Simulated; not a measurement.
SrHI under changes of volume

One of the cells (26.907 Å³/atom); the others are scaled copies at fixed shape and fractional positions:

```xyz
6
Lattice="4.3710 0.0000 0.0000 0.0000 4.3710 0.0000 0.0000 0.0000 8.4500" Properties=species:S:1:pos:R:3 pbc="T T T"
I     2.1855    0.0000    2.5350
I     0.0000    2.1855    5.9150
Sr    2.1855    0.0000    6.7600
Sr    0.0000    2.1855    1.6900
H     2.1855    2.1855    0.0000
H     0.0000    0.0000    0.0000
```

| Item | Value |
| --- | --- |
| Program | unnamed code |
| Functional | PBE |
| Potentials or basis | built-in PAW |
| Cutoff | 420 eV (not typed: the program's choice for these potentials) |
| k mesh | 6 × 6 × 3 |
| Occupations | fermi-dirac, width 0.05 eV |
| Spin | no spin polarisation |

```csv
volume (Å³/atom),energy over the lowest point (meV/atom),pressure (GPa),gap on the mesh (eV),largest force (eV/Å)
25.293,27.69,3.6,2.22,1.855
25.831,17.19,2.7,2.27,1.822
26.369,9.43,1.9,2.30,1.791
26.907,4.14,1.2,2.32,1.763
27.445,?,?,?,?
27.983,0.00,0.0,2.35,1.712
28.522,0.75,-0.5,2.36,1.689
```

Task: What does the run at 27.445 Å³/atom give?

Result: Energy over the lowest point 1.06 meV/atom; pressure 0.6 GPa; gap on the mesh 2.34 eV; largest force 1.737 eV/Å.

Worked out: A Birch-Murnaghan fit of order 3 (a polynomial in V^(-2/3)) to the other rows has its minimum at 28.02 Å³/atom with B0 = V·E''(V) = 28 GPa and B' = 4.3 at fixed shape and positions, which overstates the stiffness. It gives 1.07 meV/atom at 27.445 Å³/atom, against the run's 1.06, and -dE/dV = 0.6 GPa, against 0.6. A parabola through the other rows of the gap, of slope 0.747 eV per unit of ln V there, gives 2.34 eV, against the run's 2.34.

Energies are extrapolated to zero smearing.

Caveats: odd divisions of the mesh miss points on the zone boundary, where band edges often lie, so the gap on the mesh can be too wide; spin-orbit coupling is left out, which moves the levels of the heavy elements; forces of over 1 eV/Å show positions far from the minimum, so gaps and moduli don't describe the material at rest.

A mesh can miss the band edges.

Run times: 7 timed runs behind this (PBE single point; inputs of 6 atoms) took 3.7 to 5.5 s of wall time each (median 4.6 s), on one thread of Intel Xeon at 2.3 GHz. Launch command: `dft run input.yaml --threads 1 --pin off --max-ram 3584MiB --backend cpu --events-out ev --progress --plain --runs-dir out`. The hosts were shared, and the program was a development build.
